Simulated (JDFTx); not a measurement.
## AlP: equation of state with RPBE

The system is AlP.

```
CELL_PARAMETERS angstrom
0.00000 2.72550 2.72550
2.72550 0.00000 2.72550
2.72550 2.72550 0.00000
ATOMIC_POSITIONS crystal
P 0.75000 0.75000 0.75000
Al 0.00000 0.00000 0.00000
```

| Quantity | Value |
| --- | --- |
| Program | JDFTx 1.7.0 (patched build) |
| Task | equation of state |
| Functional | RPBE |
| Potentials or basis | PseudoDojo-SR-PBE-0.5-standard |
| Cutoff | 599 eV |
| Density cutoff | 4789 eV |
| k mesh | 8 × 8 × 8 |
| Occupations | fermi-dirac, width 0.05 eV |
| Spin | no spin polarisation |

The equilibrium volume is 21.03 Å³/atom, the bulk modulus is 80 GPa and the pressure derivative of the bulk modulus is 4.1.

Energy against volume, from the lowest point:
```tsv
volume (Å³/atom)	energy (meV/atom)
19.031	56.33
19.436	34.56
19.841	18.57
20.246	7.80
20.651	1.76
21.056	0.00
21.461	2.12
```

Caveat: the potentials were made for another functional, which shifts forces and pressure. Zero-point motion and thermal expansion aren't in these numbers.
